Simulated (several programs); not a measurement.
## VAg3O4 (I-42m) from semi-empirical methods to plane-wave DFT

Measured values to be reproduced:
- volume: 15.07 Å³ an atom (400 K; Crystallography Open Database)

VAg3O4 (from a published structure), relaxed with r2SCAN in the unnamed code, was computed with several methods. The symmetry is I-42m (No. 121, tetragonal); conventional cell a = 4.974 Å, c = 9.808 Å, 15.17 Å³ an atom. V is surrounded by 4 O at 1.72 Å; Ag is surrounded by 4 O at 2.33 Å; Ag is surrounded by 4 O at 2.31 Å; O is surrounded by 1 V at 1.72 Å and 3 Ag at 2.31–2.33 Å. Spin-unpolarised calculation; the starting structure is a published one, and the numbers are computed.

```
V Ag O
1.0
    -2.48712    2.48712    4.90375
     2.48712   -2.48712    4.90375
     2.48712    2.48712   -4.90375
V Ag O
1 3 4
Direct
  0.00000 0.00000 0.00000
  0.50000 0.50000 0.00000
  0.25000 0.75000 0.50000
  0.75000 0.25000 0.50000
  0.09919 0.69854 0.00000
  0.30146 0.30146 0.40064
  0.69854 0.09919 0.00000
  0.90081 0.90081 0.59936
```

Gaps and times are for a single point on this cell; volume and bulk modulus come from each method's own relaxation or energy curve at fixed shape, which is too stiff where a cell has free coordinates or axes. Times are rough, from shared hosts (Arm Neoverse V1; NVIDIA H100 80GB HBM3), and each method has its own mesh and cell size. A dagger marks a closed or tiny gap in a crystal that DFT finds insulating: a failure of the method or a wrong SCF state. A double dagger marks a value from a curve with shape and coordinates held. PM7 (MOPAC), GFN1-xTB (tblite), GFN2-xTB (tblite) treat a cluster of cells at its zone centre, which samples few k points: where these miss a band edge, the gap comes out too large for that reason alone. Gaps from k meshes are read at a limited set of points (mesh, symmetry points, PBE's band edges), so each method's own least gap may be somewhat smaller. xTB and the PM methods were fitted mostly to molecules, and can miss a solid's gap by electronvolts. Minimal bases can be far off for gaps. Times of the plane-wave rungs are withheld (a dash), since they come from other jobs, hosts and meshes; the meshes of hybrids and Hartree-Fock don't converge their gaps to the digits shown. GLLB-SC's gap includes the derivative discontinuity. d marks a direct gap, i an indirect one (no mark: not told apart), a dash a value that wasn't computed or didn't pass its checks.

| method | kind | gap (eV) | own volume (Å³/atom) | bulk modulus (GPa) | atoms computed | processor time |
| --- | --- | --- | --- | --- | --- | --- |
| GFN1-xTB (tblite) | tight binding | 0.00† | 14.32‡ | 109‡ | cluster | – |
| GFN2-xTB (tblite) | tight binding | 0.00† | 15.39‡ | 71‡ | cluster | – |
| light PBE (260 eV, its own mesh) | light plane-wave | 0.53 i | – | – | 8 | 9.6 s |
| PBE+SOC | semilocal | 0.50 i | – | – | 8 | – |
| PBE/SZV (CP2K) | small basis | 0.81 i | 16.19‡ | 104‡ | 8 | – |
| PBE | semilocal | 0.53 i | 15.75 | 103‡ | 8 | – |
| HSE06 | hybrid | 2.02 i | – | – | 8 | – |
| PBE0 | hybrid | 2.75 i | – | – | 8 | – |
| PM7 (MOPAC) | semi-empirical | 3.48 | – | – | cluster | – |
| r2SCAN | semilocal | 0.86 i | 15.17 | 120‡ | 8 | – |
| PBE/DZVP (CP2K) | small basis | 0.59 i | 15.75‡ | 104‡ | 8 | – |
| GLLB-SC (GPAW) | model potential | 1.83 | – | – | 8 | – |

Against HSE06 (2.02 eV) and with closed or daggered gaps left aside, the nearest gap at the points sampled is that of GLLB-SC (GPAW) (-0.18 eV) and the farthest that of PBE+SOC (-1.52 eV). HSE06 is only a yardstick of convenience, and nearness to it can be luck.

Volumes against r2SCAN's: PBE +3.9 %.

Comparison with experiment:
- Volume, measured 15.07 Å³ an atom: PBE +4.5 %, r2SCAN +0.6 %.
The calculations are for a static lattice; samples hold vibrations, temperature and, in optical gaps, excitons. A measured value is shown where most reports agree with it, and only for the quantities listed.

Only the rows marked +SOC include spin-orbit coupling.
